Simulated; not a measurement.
## Ga2O3: Hf on a Ga site

All numbers are calculated (PBE, collinear spin where a state has unpaired electrons to hold, no spin-orbit coupling; PAW set soft_2, 420 eV, k-mesh 2×2×2 shifted by half a step), not measured.

The relaxed host crystal (Kohn–Sham gap 2.01 eV over the whole zone):

```xyz
10
Lattice="6.2271 -1.5416 0.0062 6.2271 1.5416 0.0062 -1.3980 0.0000 5.7089" Properties=species:S:1:pos:R:3 pbc="T T T"
Ga    3.2943    0.0000    3.9196
Ga    7.7619    0.0000    1.8018
Ga   11.0472    0.0000    1.1832
Ga    0.0089    0.0000    4.5382
O     5.2374    0.0000    4.2498
O     5.8187    0.0000    1.4716
O     9.6819    0.0000    2.4975
O     1.3743    0.0000    3.2239
O     1.8837    0.0000    0.6255
O     9.1725    0.0000    5.0959
```

Supercell of 40 atoms, rows of the matrix [[0,-1,-1],[-2,1,0],[-2,2,-1]] times the cell vectors; Hf on a Ga site at (0.341, 0.341, 0.686) in fractions of the cell above. Atoms are relaxed at the host's cell; charged cells sit in a uniform background.

How does the lattice relax around the defect, and where do the electrons go?

Distances from the Hf atom (Å), by shell of the perfect crystal:

```csv
shell,perfect crystal,charge +1,charge 0
3 O,1.97,2.04 (2.03 to 2.05),2.03 (2.02 to 2.05)
1 O,2.04,2.13,2.13
2 O,2.11,2.17,2.17
2 Ga,3.08,3.15,3.15
```

```tsv
charge	moment of the cell (μB)	moment on Hf (μB)	gap of the cell on the mesh (eV)	carriers
+1	0.00	0.00	3.15	none in the bands
0	0.00	0.00	0.00	in a band of the host or near its edge
```

On this mesh the host's own supercell has a gap of 2.96 eV.

At charge 0 a carrier lies in a band of the host or at its edge (levels aligned by the semicore states), so it isn't shown to be bound to the defect (semilocal functionals spread carriers too far and can miss a bound one), and no level is taken from that state.

No formation energy is given, since the neutral cell holds a carrier in a band.

Relaxed cell at charge +1:

```
Ga2O3 Hf_Ga charge 1
1.0
    -4.8291   -1.5416   -5.7152
    -6.2271    4.6249   -0.0062
     1.3980    6.1665   -5.7089
Hf Ga O
1 15 24
Direct
  0.6446 0.6690 0.6594
  0.9079 0.4126 0.4077
  0.1523 0.1668 0.1621
  0.3957 0.9193 0.9200
  0.6013 0.0836 0.0886
  0.8508 0.8354 0.8413
  0.1060 0.5824 0.5861
  0.3514 0.3314 0.3371
  0.4606 0.7154 0.3228
  0.7161 0.4628 0.0818
  0.9668 0.2140 0.8320
  0.2042 0.9706 0.5783
  0.7900 0.0421 0.4155
  0.0357 0.7846 0.1714
  0.2771 0.5309 0.9265
  0.5342 0.2751 0.6713
  0.4931 0.4838 0.7604
  0.7504 0.2463 0.5061
  0.0058 0.9912 0.2558
  0.2498 0.7414 0.0055
  0.7490 0.2593 0.9926
  0.9962 0.0104 0.7454
  0.2576 0.7551 0.4973
  0.4990 0.5059 0.2423
  0.4118 0.9364 0.1508
  0.6628 0.6841 0.9053
  0.9164 0.4329 0.6525
  0.1614 0.1859 0.4003
  0.8423 0.8213 0.5942
  0.0875 0.5655 0.3501
  0.3390 0.3126 0.1010
  0.5888 0.0597 0.8491
  0.0701 0.6017 0.8174
  0.3237 0.3479 0.5671
  0.5749 0.0969 0.3205
  0.8230 0.8503 0.0706
  0.1784 0.1547 0.9311
  0.4155 0.9105 0.6834
  0.6783 0.6494 0.4207
  0.9305 0.4008 0.1786
```

Caveats: at charge 0: bands were filled unevenly over the k points at some point of the run, net starting moment lost, the odd electron ends without a moment, so a state with one unpaired electron may lie lower; semilocal functionals make gaps too small, which shifts levels too; small supercell, so energies and levels can be off by tenths of an eV; only one start was made, so other minima are possible.

Replacing Ga with Hf pushes the surrounding oxygen outward in every listed shell, with the closest Hf–O distances growing from 1.97 to 2.04 Å in the +1 state. This fits the larger ionic radius of Hf⁴⁺ compared with Ga³⁺. The two nearest Ga neighbours also move away, probably through a mix of size mismatch and repulsion from the extra positive charge on the site.

Hf brings one valence electron more than Ga, so the +1 state corresponds to Hf⁴⁺ with an empty 5d shell. Its cell gap of 3.15 eV is no smaller than the host's 2.96 eV on the same mesh, which suggests that no Hf-derived level splits off into the gap. Adding the electron barely changes the Hf–O distances, as expected if it enters the dispersive, largely Ga 4s conduction band rather than a Hf 5d orbital. The picture is thus compatible with donor behaviour, but whether Hf prefers this Ga site over the other inequivalent one remains untested.

Run times: 6 of the runs behind this needed 5.5 s to 5.3 min of wall time each (median 43 s), on 8 threads of Arm Neoverse V1. Of these: PBE single point (40 atoms), 5.5 s; PBE cell relaxation (10 atoms), 39 s; PBE relaxation (2 runs, 40 atoms), 47 s to 2.4 min each; PBE phonon run, 5.3 min. Launch command: `dft run input.yaml --threads 8 --pin off --max-ram 16384MiB --backend cpu --events-out ev --progress --plain --runs-dir out`. Each time covers all that its run computed. The machines were shared with other jobs. The program was a development build.
